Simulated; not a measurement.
Level of theory: DFT PBE, scalar-relativistic, plane waves, PAW. Settings: cutoff 420 eV, Γ-centred meshes spaced at most about 0.3 Å⁻¹, and about 0.25 Å⁻¹ or finer for metals (2π included), Gaussian smearing. No spin polarisation.

Each guess is relaxed in cell and atoms at zero pressure, on a coarse mesh first where it starts far from rest and then on a converged one. The steps can't lower the symmetry of the start, but it can rise. Energies are static (0 K, no zero-point motion).

Two unrelaxed guesses for LaRu2:

A.

```xyz
3
Lattice="3.6866 0.0000 0.0000 -1.8433 3.1927 0.0000 0.0000 0.0000 4.3191" Properties=species:S:1:pos:R:3 pbc="T T T"
La    0.0000    0.0000    0.0000
Ru    0.0000    2.1285    2.1595
Ru    1.8433    1.0642    2.1595
```

B.

```xyz
3
Lattice="2.9907 0.0000 0.0000 0.0000 2.9907 0.0000 0.0000 0.0000 5.7140" Properties=species:S:1:pos:R:3 pbc="T T T"
La    0.0000    0.0000    0.0000
Ru    1.4953    1.4953    1.5428
Ru    1.4953    1.4953    4.1712
```

Question: Do they relax into the same structure? If not, which is lower?

Answer: No. A ends lower, by 0.74 eV/atom. A: P6/mmm at 16.9 Å³/atom → P6/mmm (AlB2 type) at 22.9 Å³/atom; B: P4/mmm at 17.0 Å³/atom → P4/mmm at 24.9 Å³/atom. Counting all near atoms (those within 1.25 times the shortest distance at each site), the end of A has La 12, Ru 3 and the end of B has La 8, Ru 2. End of A. Conventional cell: a = 4.182 Å, c = 4.531 Å. Around La lie 12 Ru at 3.31 Å, 6 La at 4.18 Å and 2 La at 4.53 Å; around Ru lie 3 Ru at 2.41 Å and 6 La at 3.31 Å. End of B. Conventional cell: a = 3.998 Å, c = 4.668 Å. La is surrounded by 8 Ru at 3.06 Å and 4 La at 4.00 Å; around Ru lie 2 Ru at 2.32–2.34 Å and 4 La at 3.06 Å.

Ends held by symmetry can be saddle points. Neither end is the lowest form computed: that has the cubic Laves (C15) type, space group Fd-3m (No. 227), is reached from a Materials Project cell and lies 118 meV/atom below the better end. Even the lowest of the cells shown lies +0.03 eV/atom against the elements. Some candidate types were left out of the draw beforehand, so a known form may be missing.
